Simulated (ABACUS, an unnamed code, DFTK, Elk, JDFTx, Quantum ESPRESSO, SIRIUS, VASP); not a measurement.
GaN: 9 runs at one level of theory

```
Ga N
1.0
     0.00000    2.25350    2.25350
     2.25350    0.00000    2.25350
     2.25350    2.25350    0.00000
Ga N
1 1
Direct
  0.00000 0.00000 0.00000
  0.25000 0.25000 0.25000
```

The cell is a database's computed one, not the measured one.

Alike in all runs: task equation of state; functional PBE; k mesh 10 × 10 × 10; occupations fermi-dirac, width 0.05 eV; no spin polarisation; no spin-orbit coupling.

```tsv
program and potentials	plane-wave cutoff (eV)	notes	equilibrium volume (Å³/atom)	bulk modulus (GPa)
DFTK, PseudoDojo SR PBE 0.4.1 standard (PBE)	1143	-	11.77	172.1
SIRIUS, PseudoDojo 0.4.1 PBE standard (scalar relativistic)	1152	-	11.77	172.3
ABACUS, PseudoDojo NC SR 0.4.1 PBE standard, plane waves	1143	-	11.77	172.3
Quantum ESPRESSO, SSSP 1.3 efficiency PBE	952	-	11.77	171.7
unnamed code, unnamed-code PAW (earlier soft set)	420	-	11.77	171.7
unnamed code, all-electron LAPW, scalar-relativistic	-	-	11.76	172.1
VASP, PBE PAW files Ga_d, N, 520 eV	520	-	11.77	169.9
Elk, all-electron APW+lo, large basis	-	-	11.76	172.2
JDFTx, PseudoDojo-SR-PBE-0.5-standard	1143	-	11.77	172.2
```

The equilibrium volume spans 11.76 (unnamed code, all-electron LAPW, scalar-relativistic) to 11.77 Å³/atom (VASP, PBE PAW files Ga_d, N, 520 eV), with all-electron results at 11.76. The bulk modulus spans 169.9 (VASP, PBE PAW files Ga_d, N, 520 eV) to 172.3 GPa (SIRIUS, PseudoDojo 0.4.1 PBE standard (scalar relativistic)), with all-electron results at 172.1 to 172.2.

The functional is the same throughout but for its coding, so the spread measures potentials, basis and numerics; runs on potential files found faulty are left out.

The nine runs describe essentially the same zinc-blende GaN: the equilibrium volume is almost independent of the potentials and basis, and only the bulk modulus separates them visibly. That is expected, since the modulus depends on the curvature of the energy curve and so magnifies small errors that barely move its minimum. VASP is the softest at 169.9 GPa, although its volume matches the other potential-based runs. This probably reflects the PAW data set or a basis not fully converged under compression, which these data cannot separate. The close agreement among the PseudoDojo runs mainly verifies the codes, as they share closely related potentials; the all-electron results are the more independent check.

The high stiffness itself comes from short, strongly polar covalent Ga–N bonds, helped by the compact N 2p shell. PBE generally underbinds such nitrides, giving too large a volume and too soft a lattice, so the consensus marks the PBE limit rather than the experimental values. Nothing here bears on the energy relative to wurtzite, the usual ground-state structure.

Wall times with 2 atoms in the input: PBE equation of state in the unnamed code (2 runs), 11 s to 2.8 min each on one thread. Each time covers all that its run computed. The hosts were shared, so the times are rough. The unnamed code was a development build. Quantum ESPRESSO was version 7.5.
